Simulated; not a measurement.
Polymorphs of Y2AlN3

The calculation used DFT PBE, scalar-relativistic, plane waves, PAW. All cells share a 420 eV cutoff and Γ-centred k meshes spaced at most about 0.3 Å⁻¹ (about 0.25 or finer for metals, 2π included). No spin polarisation.

Formation energies are uncorrected and refer to the elements' standard structures at the same level (N₂ as a molecule).

All energies are static (0 K, no zero-point motion). Larger cells and other orderings weren't all tried, so the list isn't exhaustive. Kohn–Sham gaps at this level usually fall short of measured ones.

Invented guesses and database cells were relaxed alike, and ends that match in structure were merged. ΔE counts from the first row. Coordination counts N atoms around Al and Y (those within 1.25 times the shortest such distance or 1.15 times the sum of covalent radii; a plus sign parts nearer from farther groups; a slash parts the counts of unlike sites). The ends were matched against large subsets of the Crystallography Open Database and the Materials Project, so a missing match doesn't prove that a structure is unreported.

| # | reached from | type and space group | atoms | Å³/atom | coordination | ΔE (meV/atom) | gap on mesh (eV) | in databases |
| --- | --- | --- | --- | --- | --- | --- | --- | --- |
| 1 | a Materials Project cell | Cmc2_1 (No. 36) | 12 | 15.0 | Y 4+1, Al 4 | 0 | 1.87 | Materials Project |
| 2 | random cell | P-3m1 (No. 164) | 6 | 12.7 | Y 6, Al 6 | 92 | 0.51 | no match |
| 3 | Y and Al ordered on wurtzite sites | P6_3mc (No. 186) | 12 | 15.8 | Y 4/4+1, Al 1+3 | 152 | 1.73 | no match |
| 4 | Y and Al ordered on rock salt sites | I4/mmm (No. 139) | 6 | 13.2 | Y 1+4+1, Al 2+4 | 171 | 0.54 | no match |
| 5 | random cell | P321 (No. 150) | 6 | 14.4 | Y 3+3, Al 3 | 236 | 1.73 | no match |
| 6 | random cell | R-3m (No. 166) | 6 | 18.5 | Y 3, Al 6 | 1813 | 0.00 | no match |

The lowest: Space group Cmc2_1 (No. 36), orthorhombic, a = 11.232 Å, b = 6.262 Å, c = 5.118 Å. Around Y lie 4 N at 2.22–2.37 Å, 1 N at 2.76 Å, 1 Al at 3.16 Å, 2 Al at 3.38–3.48 Å and 5 Y at 3.38–3.57 Å; Al is surrounded by 4 N at 1.89–1.97 Å, 2 Y at 3.16 Å, 2 Al at 3.24 Å, 1 N at 3.24 Å and 4 Y at 3.38–3.48 Å; around N on a site of symmetry 1 lie 1 Al at 1.97 Å, 3 Y at 2.30–2.37 Å and 1 Y at 2.76 Å; N on a site of symmetry m is surrounded by 2 Al at 1.89–1.90 Å and 2 Y at 2.22 Å. Its energy over the elements is −1.424 eV/atom. It lies below the elements, which doesn't yet make it stable against other compounds or structures. Materials Project cells can be hypothetical, and an observed structure of this formula, if there is one, may be missing.

```cif
data_structure
_symmetry_space_group_name_H-M 'P 1'
_symmetry_Int_Tables_number 1
_cell_length_a 6.4301
_cell_length_b 6.4301
_cell_length_c 5.1178
_cell_angle_alpha 90.000
_cell_angle_beta 90.000
_cell_angle_gamma 58.282
_cell_volume 179.99
loop_
_atom_site_label
_atom_site_type_symbol
_atom_site_fract_x
_atom_site_fract_y
_atom_site_fract_z
_atom_site_occupancy
Y1 Y 0.47582 0.84172 0.95427 1
Y2 Y 0.15827 0.52418 0.95427 1
Y3 Y 0.52418 0.15827 0.45427 1
Y4 Y 0.84172 0.47582 0.45427 1
Al1 Al 0.84106 0.15894 0.98189 1
Al2 Al 0.15894 0.84106 0.48190 1
N1 N 0.46542 0.83208 0.41595 1
N2 N 0.16792 0.53458 0.41595 1
N3 N 0.53458 0.16792 0.91595 1
N4 N 0.83208 0.46542 0.91595 1
N5 N 0.87739 0.12261 0.34968 1
N6 N 0.12261 0.87739 0.84968 1
```

The second: Space group P-3m1 (No. 164), trigonal, a = 3.315 Å, c = 7.978 Å. Around Y lie 6 N at 2.38–2.40 Å and 3 Al at 3.18 Å; around Al lie 6 N at 2.22 Å and 6 Y at 3.18 Å; around N on a site of symmetry 3m lie 3 Al at 2.22 Å and 3 Y at 2.38 Å; N on a site of symmetry -3m is surrounded by 6 Y at 2.40 Å. Counting N atoms around Al and Y, the first has Y 4+1, Al 4 and the second has Y 6, Al 6. Shaken at random and relaxed again, row 2 came back. Cells without such a test can be saddle points. Some candidate types were left out of the draw beforehand, so a known form may be missing.
